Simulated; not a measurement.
Clean, relaxed (110) surface of Al$_{2}$Cu, space group I4/mcm (No. 140) (top face towards +c; atoms held fixed, by place in the list: 1, 2, 3, 4):

```yaml
crystal:
  lattice:
    - [4.81038, 0.00000, 0.00000]
    - [-2.40519, 4.21748, 0.00000]
    - [0.00000, 0.00000, 22.76606]
  atoms:
    - { symbol: Al, position: [0.75000, 0.50000, 0.37336] }
    - { symbol: Cu, position: [0.75000, 0.00000, 0.40737] }
    - { symbol: Cu, position: [0.25000, 0.00000, 0.40737] }
    - { symbol: Al, position: [0.25000, 0.50000, 0.44138] }
    - { symbol: Al, position: [0.90852, 0.81703, 0.49991] }
    - { symbol: Al, position: [0.59148, 0.18297, 0.49991] }
    - { symbol: Al, position: [0.25000, 0.50000, 0.56111] }
    - { symbol: Cu, position: [0.25000, 0.00000, 0.59354] }
    - { symbol: Cu, position: [0.75000, 0.00000, 0.59354] }
    - { symbol: Al, position: [0.75000, 0.50000, 0.61828] }
```

Computed with DFT PBE+D3(BJ), scalar-relativistic, plane waves, PAW. Cutoff 420 eV; k points 7×7×1 on the computed 10-atom cell (Γ-centred); Gaussian smearing, width 0.10 eV; no spin polarisation. A dipole correction removes the field between periodic images along c.

Cu (atom) is put at the bridge (Cu-Cu) at (0.00, 0.00) site, one adsorbate per 20.3 Å², and relaxed. The adsorption energy is E(slab + adsorbate) − E(slab) − E(free adsorbate, spin-polarised where open-shell). Heights count from the highest slab atom after relaxation. Bonded neighbours lie within 1.25 times the sum of covalent radii (1.35 for H) and, on that scale, within 12 % of the closest. With the adsorbate the cell is lengthened along c to keep the vacuum.

(1) How strongly does it bind, and where does its anchoring atom end?

(2) How high does its anchoring atom sit over the highest slab atom, and what is the shortest contact with the surface?

(3) The clean face has a work function of 4.38 eV. How does the adsorbate change it?

Each end is the local minimum or symmetric point that its start leads to. The slab is only 5.8 Å thick, so the energies aren't converged with thickness.

For at least one of the starts the bottom face's work function also shifts by over 0.1 eV: the slab is too thin to screen the adsorbate, so the work functions aren't converged with thickness.

The adsorbed runs have no spin polarisation, so weakly bound open-shell ends lie too high.

Results:

(1) -3.70 eV; at (0.25, 0.50), 3 bonded neighbours (Al).

(2) 0.62 Å; Cu–Al 2.28 Å.

(3) By -0.46 eV.

Cost: 4 runs of about 91 core-minutes in all, on Intel Xeon Processor @ 2.50GHz (Skylake/Cascade Lake) (shared hosts).